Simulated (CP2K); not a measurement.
**FeO (Wuestite) under changes of volume**

One of the cells (10.013 Å³/atom); the others are scaled copies at fixed shape and fractional positions:

```xyz
2
Lattice="3.0482 0.0000 0.0000 1.5241 2.6398 0.0000 1.5241 0.8799 2.4888" Properties=species:S:1:pos:R:3 pbc="T T T"
Fe    0.0000    0.0000    0.0000
O     3.0482    1.7599    1.2444
```

- Program: CP2K 2026.2
- Functional: LDA
- Potentials or basis: GTH_POTENTIALS Fe GTH-PADE-q16, O GTH-PADE-q6; TZVP-MOLOPT-PBE-GTH basis
- Density cutoff: 8163 eV
- k mesh: 11 × 11 × 11
- Occupations: fermi-dirac, width 0.05 eV
- Spin: collinear spin, ferromagnetic start
- Starting moments: [3.0, 0.0] μB

| volume (Å³/atom) | energy over the lowest point (meV/atom) | pressure (GPa) |
| --- | --- | --- |
| 9.413 | 0.00 | -3.6 |
| 9.613 | 7.40 | -8.0 |
| 9.813 | 19.91 | -11.8 |
| 10.013 | ? | ? |
| 10.214 | 57.96 | -18.2 |
| 10.414 | 82.58 | -20.9 |
| 10.614 | 110.36 | -23.3 |

Question: What does the run at 10.013 Å³/atom give?

Answer: Energy over the lowest point 36.93 meV/atom; pressure -15.2 GPa.

Worked out: A Birch-Murnaghan fit of order 3 (a polynomial in V^(-2/3)) to the other rows has its minimum at 9.25 Å³/atom, just outside them, with B0 = V·E''(V) = 230 GPa and B' = 4.3. It gives 36.87 meV/atom at 10.013 Å³/atom, against the run's 36.93, and -dE/dV = -15.3 GPa, against -15.2.

Energies are extrapolated to zero smearing.

Caveats: the basis of atomic orbitals isn't converged, which shifts pressures, moduli and gaps; a cell with one magnetic atom can't hold antiferromagnetic order, which such compounds often take.

Time and hardware: 7 timed runs behind this (LDA single point; inputs of 2 atoms) took 1.8 to 2.2 min of wall time each (median 1.9 min), on one thread of Arm Neoverse V2. Launch command: `OMP_NUM_THREADS=1 cp2k.psmp -i feo_eos.inp -o feo_eos.out`. The hosts were shared with other jobs.
